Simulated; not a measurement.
Runs of the program on SiO2. Symmetry: P6_222, No. 180, hexagonal system. Conventional cell: a = 5.061 Å, b = 5.061 Å, c = 5.541 Å, α = 90.00°, β = 90.00°, γ = 120.00°. Si (site symmetry 222) has 4 O at 1.61 Å as nearest neighbours. O (site symmetry 2) has 2 Si at 1.61 Å as nearest neighbours. The cell comes from a database or a generator and needn't be the stable form of this composition.

```tsv
task	level	potentials or basis	cell	cutoff (eV)	points for each segment of the path	gap on the mesh (eV)	pressure (GPa)	largest force (eV/Å)
band structure	PBEsol	built-in PAW	as given	420	10	(b)	(a)	0.16
relaxation of cell and atoms	BLYP	built-in PAW	relaxed	420	-	5.52	0.0	-
single point	PBE	built-in PAW	as given	800	-	5.71	5.0	0.25
band structure	PBE	NC	as given	1240	10	5.72	5.1	(c)
```

Alike in all rows: no spin polarisation; k mesh 6 × 6 × 5; smearing fermi-dirac 0.05 eV.

Q: Estimate the missing entries.

A: (a) 2.4; (b) 5.62; (c) 0.24.

Caveats: the PAW data sets come from PBE, with cores solved anew for the run's functional, which leaves a small shift of forces and pressure (some runs); odd divisions of the mesh miss points on the zone boundary, where band edges often lie, so the gap on the mesh can be too wide (some runs); the plane-wave basis is chosen anew once the cell has moved, so the energies of steps on either side of that aren't comparable (some runs).

A k mesh can miss the band edges.

Wall-clock times with 9 atoms in the input: PBE single point, 10 s; PBEsol band structure, 27 s; BLYP cell relaxation, 55 s; PBE band structure, 77 s. They ran on 4 threads of Intel Xeon at 2.5 GHz (Skylake/Cascade Lake). This isn't a like-for-like benchmark. The hosts were shared, so the times are rough. The program was a development build.
